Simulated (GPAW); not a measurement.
# ZnS (F-43m) in GPAW: a series of runs

The runs below take ZnS through equation of state, band structure, with MS2, vdW-DF-cx, RPBE.

All numbers are computed with GPAW 26.7.0; they aren't measurements. Logs are shortened: lines on timing, memory, paths and dates and some standing lists are left out, and cuts for length are marked. The log counts tension as positive stress, the text compression.

**Experimental background.**

“Electronic, vibrational, and thermodynamic properties of ZnS (zincblende and rocksalt structure)”, 2009, arxiv:0911.5022 quotes, for a bulk crystal of ZnS at 19 K: band gap 3.85 eV (direct).

The results are compared with them further down.

### Step 1. Starting point

The structure is cubic, space group F-43m (No. 216). The conventional cell has a = 5.404 Å, b = 5.404 Å, c = 5.404 Å, α = 90.00°, β = 90.00°, γ = 90.00°. Around Zn (site symmetry -43m) lie 4 S at 2.34 Å. S (site symmetry -43m) is surrounded by 4 Zn at 2.34 Å.

### Step 2. Equation of state, MS2

The input, run.py:

```python
from ase.eos import EquationOfState
from ase.io import Trajectory, read
from ase.units import GPa
from gpaw import GPAW, PW

atoms = read('POSCAR')

traj = Trajectory('eos.traj', 'w')
volumes, energies = [], []
for x in [0.94, 0.96, 0.98, 1.0, 1.02, 1.04, 1.06]:
    a = atoms.copy()
    a.set_cell(atoms.cell * x**(1 / 3), scale_atoms=True)
    calc = GPAW(mode=PW(600),
                xc='MGGA_X_MS2+GGA_C_REGTPSS',
                kpts={'size': (7, 7, 7), 'gamma': True},
                occupations={'name': 'fermi-dirac', 'width': 0.05},
                nbands=18,
                convergence={'density': 1e-05, 'energy': 1e-05},
                maxiter=150,
                txt=f'eos-{x:.2f}.txt')
    a.calc = calc
    energies.append(a.get_potential_energy(force_consistent=True))
    volumes.append(a.get_volume())
    p = -a.get_stress()[:3].mean() / GPa
    calc.write(f'eos-{x:.2f}.gpw')
    traj.write(a)
    print(f'{x:.2f} {volumes[-1]:10.4f} A^3 {energies[-1]:14.6f} eV {p:9.3f} GPa', flush=True)

v0, e0, B = EquationOfState(volumes, energies, eos='birchmurnaghan').fit()
print(f'V0 = {v0:.4f} A^3, E0 = {e0:.6f} eV, B0 = {B / GPa:.2f} GPa')
```

The input, POSCAR:

```
ZnS
1.0
    0.0000000000      2.7020000000      2.7020000000
    2.7020000000      0.0000000000      2.7020000000
    2.7020000000      2.7020000000      0.0000000000
Zn S
1 1
Direct
    0.7500000000      0.7500000000      0.7500000000
    0.0000000000      0.0000000000      0.0000000000
```

Potentials or basis: GPAW PAW data sets (gpaw-data 1.2.1), pw.

Run with:

```bash
> OMP_NUM_THREADS=1 python run.py
```

The log of the run:

```text
__  _  _
 | _ |_)|_||  |
 |__||  | ||/\| - 26.7.0

Input parameters:
  mode=PW(ecut=600.0),
  convergence={'density': 1e-05, 'energy': 1e-05},
  kpts=MonkhorstPack(size=(7, 7, 7), gamma=True),
  maxiter=150,
  nbands=18,
  occupations=Occupations(name='fermi-dirac', width=0.05),
  xc=XC(name='MGGA_X_MS2+GGA_C_REGTPSS')

Diagonalizing LCAO Hamiltonian
Converting LCAO to pw mode

                    Zn

       S

Atoms  # Å, Bohr magnetons
|   | symbol |        x |        y |        z |    initial magnetic moments |
|---|--------|----------|----------|----------|-----------------------------|
| 0 |     Zn | 3.970262 | 3.970262 | 3.970262 | ( 0.0000,  0.0000,  0.0000) |
| 1 |      S | 0.000000 | 0.000000 | 0.000000 | ( 0.0000,  0.0000,  0.0000) |

Unit cell  # Å
| periodic |        x |        y |        z |  lengths |    angles |
|----------|----------|----------|----------|----------|-----------|
|      yes | 0.000000 | 2.646842 | 2.646842 | 3.743199 | 60.000000 |
|      yes | 2.646842 | 0.000000 | 2.646842 | 3.743199 | 60.000000 |
|      yes | 2.646842 | 2.646842 | 0.000000 | 3.743199 | 60.000000 |

Number of symmetries: 24
Symmetry operations  # r_c * U_cc + t_c -> r_c
|    | kind |            matrix            |
|----|------|------------------------------|
|  0 |  E   |  1, 0, 0,  0, 1, 0,  0, 0, 1 |
|  1 |  σ   |  1, 0, 0,  0, 0, 1,  0, 1, 0 |
|  2 |  σ   |  1, 0,-1,  0, 1,-1,  0, 0,-1 |
|  3 |  C3  |  1, 0,-1,  0, 0,-1,  0, 1,-1 |
|  4 |  C3  |  1,-1, 0,  0,-1, 1,  0,-1, 0 |
|  5 |  σ   |  1,-1, 0,  0,-1, 0,  0,-1, 1 |
|  6 |  σ   |  0, 1, 0,  1, 0, 0,  0, 0, 1 |
|  7 |  C3  |  0, 1, 0,  0, 0, 1,  1, 0, 0 |
|  8 |  C2  |  0, 1,-1,  1, 0,-1,  0, 0,-1 |
|  9 |  S4  |  0, 1,-1,  0, 0,-1,  1, 0,-1 |
| 10 |  C3  |  0, 0, 1,  1, 0, 0,  0, 1, 0 |
| 11 |  σ   |  0, 0, 1,  0, 1, 0,  1, 0, 0 |
| 12 |  S4  |  0, 0,-1,  1, 0,-1,  0, 1,-1 |
| 13 |  C3  |  0, 0,-1,  0, 1,-1,  1, 0,-1 |
| 14 |  S4  |  0,-1, 1,  1,-1, 0,  0,-1, 0 |
| 15 |  C2  |  0,-1, 1,  0,-1, 0,  1,-1, 0 |
| 16 |  C3  |  0,-1, 0,  1,-1, 0,  0,-1, 1 |
| 17 |  S4  |  0,-1, 0,  0,-1, 1,  1,-1, 0 |
| 18 |  S4  | -1, 1, 0, -1, 0, 1, -1, 0, 0 |
| 19 |  C3  | -1, 1, 0, -1, 0, 0, -1, 0, 1 |
| 20 |  C3  | -1, 0, 1, -1, 1, 0, -1, 0, 0 |
| 21 |  S4  | -1, 0, 1, -1, 0, 0, -1, 1, 0 |
| 22 |  σ   | -1, 0, 0, -1, 1, 0, -1, 0, 1 |
| 23 |  C2  | -1, 0, 0, -1, 0, 1, -1, 1, 0 |

BZ-sampling:
  Number of BZ points: 343
  Number of IBZ points: 20

  Monkhorst-Pack size: [7, 7, 7]
  Monkhorst-Pack shift: [0, 0, 0]

K-points  # in reciprocal-cell coordinates
|     |                                coordinates |     weight |
|-----|--------------------------------------------|------------|
|   0 | (  0.00000000,   0.00000000,   0.00000000) | 0.00291545 |
|   1 | (  0.14285714,   0.14285714,   0.00000000) | 0.01749271 |
|   2 | (  0.14285714,   0.14285714,   0.14285714) | 0.02332362 |
|   3 | (  0.28571429,   0.14285714,   0.14285714) | 0.03498542 |
|   4 | (  0.28571429,   0.28571429,   0.00000000) | 0.01749271 |
|   5 | (  0.28571429,   0.28571429,   0.14285714) | 0.06997085 |
|   6 | (  0.28571429,   0.28571429,   0.28571429) | 0.02332362 |
|   7 | (  0.42857143,  -0.28571429,  -0.28571429) | 0.03498542 |
|   8 | (  0.42857143,   0.28571429,  -0.42857143) | 0.13994169 |
|   9 | (  0.42857143,   0.28571429,  -0.28571429) | 0.06997085 |
| ... |                                            |            |
|  19 | (  0.42857143,   0.42857143,   0.42857143) | 0.02332362 |

Plane wave coefficients: 1259
Cutoff: 600.0 eV

Spin-components: 1 (collinear spins)
Bands:           18
Projectors:      11
Spin-degeneracy: 2
Datatype:        complex128

Parallelization:
  kpt:    1
  domain: 1
  band:   1

Density:
  Valence electrons: 18.0
  Components: 1
  Grid points: [24 24 24]
  Charge: 0.0  # |e|

Potential:
  Grid points: [24 24 24]

species:
  Zn:
    name:    Zinc
    Z:       30.0
    valence: 12
    core:    18
    charge:  0.0  # [|e|]
    compensation charges:
      type: gauss
      rc: 0.37  # [Å]
      lmax: 2
    cutoffs:
      filter: 2.14  # [Å]
      core: 2.28  # [Å]
    projectors
    | kind |    occ | energy [eV] | rcut [Å] |
    |------|--------|-------------|----------|
    |   4s |  2.000 |      -5.977 |    1.286 |
    |   4p |  0.000 |      -1.117 |    1.270 |
    |   3d | 10.000 |     -10.142 |    1.180 |
    |    s |        |      21.234 |    1.286 |
    |    p |        |      26.095 |    1.270 |
    |    d |        |      17.070 |    1.180 |

    Using partial waves for Zn as LCAO basis

  S:
    name:    Sulfur
    Z:       16.0
    valence: 6
    core:    10
    charge:  0.0  # [|e|]
    compensation charges:
      type: gauss
      rc: 0.24  # [Å]
      lmax: 2
    cutoffs:
      filter: 1.77  # [Å]
      core: 1.66  # [Å]
    projectors
    | kind |    occ | energy [eV] | rcut [Å] |
    |------|--------|-------------|----------|
    |   3s |  2.000 |     -17.254 |    0.974 |
    |   3p |  4.000 |      -7.008 |    0.979 |
    |    s |        |       9.957 |    0.974 |
    |    p |        |      20.203 |    0.979 |
    |    d |        |       0.000 |    0.900 |

    Using partial waves for S as LCAO basis

Reference energy: -59718.946550  # eV

eigensolver:
  PPCG
  Converge bands: occupied
  niter=2

density mixing:
  MSR1-Mixer
  Pratt-step length: 0.05
  Maximum mixing coefficient: 0.75
  Old densities: 10
  SVD Regularization: 0.005
  Good broyden scale: 1.0
  Trust region scale: 1.0
  Backstep threshold: 4.0
  History deletion threshold: 6.0
  Fourier metric: weight=20.0, sigma=0.015

occupation numbers:
  Fermi-Dirac:
    width: 0.0500  # eV

poisson solver:
  ecut: 4800.0  # eV

xc functional:
  name: MGGA_X_MS2+GGA_C_REGTPSS with 2 nearest neighbor stencil

convergence criteria:
- Maximum integral of absolute [dens]ity change: 1e-05 electrons / valence electron
- Maximum [total energy] change in last 3 cyles: 1e-05 eV / valence electron
- Maximum integral of absolute [eigenst]ate change: 4e-08 eV^2 / valence electron
maximum number of iterations: 150

SCF iterations
|iter     | |      energy | eigst |  dens |
|---------|-|-------------|-------|-------|
|iter:   1| |  -19.940169 | +0.21 |       |
|iter:   2| |  -12.543536 | +0.21 | -1.17 |
|iter:   3| |  -12.461527 | -1.72 | -1.23 |
|iter:   4| |  -12.417220 | -1.85 | -1.35 |
|iter:   5| |  -12.442658 | -1.80 | -1.54 |
|iter:   6| |  -12.465203 | -2.42 | -1.77 |
|iter:   7| |  -12.468106 | -2.67 | -2.26 |
|iter:   8| |  -12.467987 | -4.38 | -2.62 |
|iter:   9| |  -12.467925 | -4.75 | -2.84 |
|iter:  10| |  -12.467910c| -5.92 | -3.10 |
|iter:  11| |  -12.467874c| -5.43 | -3.19 |
|iter:  12| |  -12.467866c| -5.66 | -3.62 |
|iter:  13| |  -12.467867c| -7.33 | -4.60 |
|iter:  14| |  -12.467867c| -8.45c| -5.10c|

Converged in 14 steps
Energy contributions relative to reference atoms: (reference = -59718.946550)

Energy contributions:
  Kinetic:           8.958329
  Coulomb:          -6.651175
  Zero:              0.092208
  External:          0.000000
  Xc:              -14.867228
  Entropy:          -0.000000
  Spinorbit:         0.000000
  ----------------------------
  Free energy:     -12.467867
  Extrapolated:    -12.467867

dipole moment: (-14.202168, -14.202168, -14.202168)  # |e|*Ang

Fermi level: 5.220
Eigenvalues  # (at kpt = [0.000, 0.000, 0.000])
| band index |      eig [eV] | occ [0-2] |
|------------|---------------|-----------|
|          0 |        -9.998 |     2.000 |
|          1 |        -2.251 |     2.000 |
|          2 |        -2.251 |     2.000 |
|          3 |        -2.251 |     2.000 |
|          4 |        -1.614 |     2.000 |
|          5 |        -1.614 |     2.000 |
[... 10 lines left out ...]
|         16 |        19.339 |     0.000 |
|         17 |        19.339 |     0.000 |

Gap: 2.734 eV
Transition (v -> c):
  (s=0, k=0, n=8, [0.00, 0.00, 0.00]) -> (s=0, k=0, n=9, [0.00, 0.00, 0.00])
No difference between direct/indirect transitions

Stress tensor  # eV/Ang^3
|         x |         y |         z |
|-----------|-----------|-----------|
| -0.031204 | -0.000000 |  0.000000 |
| -0.000000 | -0.031204 |  0.000000 |
|  0.000000 |  0.000000 | -0.031204 |

# Writing to eos-0.94.gpw (mode='')
```

It took 6.6 min on 1 thread of Arm Neoverse V1, shared host; peak memory 0.74 GiB.

Results:

```yaml
Equilibrium_volume: "19.64 Å³/atom (rough: see the caveat)"
Bulk_modulus: 78 GPa (rough)
```

Energy against volume, from the lowest point:
```tsv
volume (Å³/atom)	energy (meV/atom)
18.543	16.38
18.938	6.41
19.332	1.11
19.727	0.00
20.121	2.68
20.516	8.74
20.910	17.84
```

Caveat: the PAW data sets were made with another functional, which shifts forces and pressure a little.

### Step 3. Band structure, vdW-DF-cx

The input, run.py:

```python
from ase import Atoms
from ase.dft.bandgap import bandgap
from ase.io import write
from gpaw import GPAW, PW

atoms = Atoms(['Zn', 'S'],
              cell=[[0.0, 2.702, 2.702],
                    [2.702, 0.0, 2.702],
                    [2.702, 2.702, 0.0]],
              scaled_positions=[[0.75, 0.75, 0.75],
                                [0.0, 0.0, 0.0]],
              pbc=True)

calc = GPAW(mode=PW(600),
            xc={'name': 'vdW-DF-cx', 'backend': 'libvdwxc'},
            kpts={'size': (7, 7, 7), 'gamma': True},
            occupations={'name': 'fermi-dirac', 'width': 0.05},
            nbands=18,
            convergence={'density': 1e-05, 'energy': 1e-05},
            maxiter=150,
            txt='gpaw.txt')
atoms.calc = calc
energy = atoms.get_potential_energy()
forces = atoms.get_forces()
calc.write('gs.gpw')
write('result.traj', atoms)
print(f'Energy: {energy:.6f} eV')
print('Forces (eV/A):')
print(forces.round(4))
print('Fermi level:', round(calc.get_fermi_level(), 4), 'eV')
print(f'Gap: {bandgap(calc)[0]:.4f} eV, direct: {bandgap(calc, direct=True)[0]:.4f} eV')

path = atoms.cell.bandpath('GXWKGLUWLK,UX', npoints=80, eps=1e-4)
bs_calc = calc.fixed_density(kpts=path, symmetry='off', nbands=28,
                             convergence={'bands': 'CBM+6.0', 'eigenstates': 1e-6}, txt='bands.txt')
bs = bs_calc.band_structure()
bs.write('bs.json')
print(f'Gap on the path: {bandgap(bs_calc)[0]:.4f} eV')
```

Potentials or basis: GPAW PAW data sets (gpaw-data 1.2.1), pw.

Run with:

```bash
> OMP_NUM_THREADS=1 python run.py
```

It took 45 s on 1 thread of Arm Neoverse V1, shared host; peak memory 0.26 GiB.

Results (log left out):

| Quantity | Value |
| --- | --- |
| Free energy | 24.4759 eV |
| Band gap on the k mesh | 2.10 eV, direct |
| Band gap along the path | 2.10 eV, direct |

Levels at the corners of the path, in eV from the valence-band top:
```csv
point,band 6,band 7,band 8,band 9,band 10,band 11,band 12,band 13
Γ,-5.95,0.00,0.00,0.00,2.10,6.37,6.37,6.37
X,-5.73,-4.57,-2.21,-2.21,3.31,4.04,10.89,11.92
W,-5.55,-4.56,-2.75,-2.74,5.60,6.05,7.81,8.12
K,-5.60,-4.60,-3.13,-1.80,4.06,5.93,9.29,9.70
Γ,-5.95,0.00,0.00,0.00,2.10,6.37,6.37,6.37
L,-5.75,-5.28,-0.86,-0.86,3.30,6.86,6.86,8.77
U,-5.60,-4.60,-3.13,-1.80,4.06,5.93,9.29,9.70
W,-5.55,-4.56,-2.75,-2.74,5.60,6.05,7.81,8.12
L,-5.75,-5.28,-0.86,-0.86,3.30,6.86,6.86,8.77
K,-5.60,-4.60,-3.13,-1.80,4.06,5.93,9.29,9.70
U,-5.60,-4.60,-3.13,-1.80,4.06,5.93,9.29,9.70
X,-5.73,-4.57,-2.21,-2.21,3.31,4.04,10.89,11.92
```

Caveat: the PAW data sets were made with another functional, which shifts forces and pressure a little.

### Step 4. Equation of state, RPBE

The input, run.py:

```python
from ase.eos import EquationOfState
from ase.io import Trajectory, read
from ase.units import GPa
from gpaw import GPAW, PW

atoms = read('ZnS.cif')

traj = Trajectory('eos.traj', 'w')
volumes, energies = [], []
for x in [0.94, 0.96, 0.98, 1.0, 1.02, 1.04, 1.06]:
    a = atoms.copy()
    a.set_cell(atoms.cell * x**(1 / 3), scale_atoms=True)
    calc = GPAW(mode=PW(600),
                xc='RPBE',
                kpts={'size': (7, 7, 7), 'gamma': True},
                occupations={'name': 'fermi-dirac', 'width': 0.05},
                nbands=18,
                convergence={'density': 1e-05, 'energy': 1e-05},
                maxiter=150,
                txt=f'eos-{x:.2f}.txt')
    a.calc = calc
    energies.append(a.get_potential_energy(force_consistent=True))
    volumes.append(a.get_volume())
    p = -a.get_stress()[:3].mean() / GPa
    calc.write(f'eos-{x:.2f}.gpw')
    traj.write(a)
    print(f'{x:.2f} {volumes[-1]:10.4f} A^3 {energies[-1]:14.6f} eV {p:9.3f} GPa', flush=True)

v0, e0, B = EquationOfState(volumes, energies, eos='birchmurnaghan').fit()
print(f'V0 = {v0:.4f} A^3, E0 = {e0:.6f} eV, B0 = {B / GPa:.2f} GPa')
```

The input, ZnS.cif:

```cif
data_ZnS
_cell_length_a 3.82120505
_cell_length_b 3.82120505
_cell_length_c 3.82120505
_cell_angle_alpha 60.00000000
_cell_angle_beta 60.00000000
_cell_angle_gamma 60.00000000
_space_group_name_H-M_alt 'P1'
_space_group_name_Hall 'P 1'
_space_group_IT_number 1
loop_
_space_group_symop_operation_xyz
'x,y,z'
loop_
_atom_site_label
_atom_site_type_symbol
_atom_site_symmetry_multiplicity
_atom_site_Wyckoff_symbol
_atom_site_fract_x
_atom_site_fract_y
_atom_site_fract_z
_atom_site_occupancy
Zn1 Zn 1 a 0.7500000000 0.7500000000 0.7500000000 1
S1 S 1 a 0.0000000000 0.0000000000 0.0000000000 1
```

Potentials or basis: the program's PAW data sets (release 1.2.1) made for this functional, pw.

Run with:

```bash
> OMP_NUM_THREADS=1 python run.py
```

It took 89 s on 1 thread of Arm Neoverse V1, shared host; peak memory 0.22 GiB.

The run converged. Its results:

```
Equilibrium volume : 21.02 Å³/atom (rough: see the caveat)
Bulk modulus       : 63 GPa (rough)
```

Energy against volume, from the lowest point:
```
volume (Å³/atom)  energy (meV/atom)
          18.543              71.00
          18.938              48.29
          19.332              30.54
          19.727              17.23
          20.121               7.97
          20.516               2.35
          20.910               0.00
```

Caveat: the minimum lies near or beyond the end of the volumes run.

### Step 5. How close it comes

Step 3. Measured gap of ZnS: 3.85 eV (direct; 19 K; quoted in “Electronic, vibrational, and thermodynamic properties of ZnS (zincblende and rocksalt structure)”, 2009, arxiv:0911.5022). This calculation gives 2.10 eV (-1.75 eV). The value is that of vdW-DF-cx, without temperature or zero-point motion.
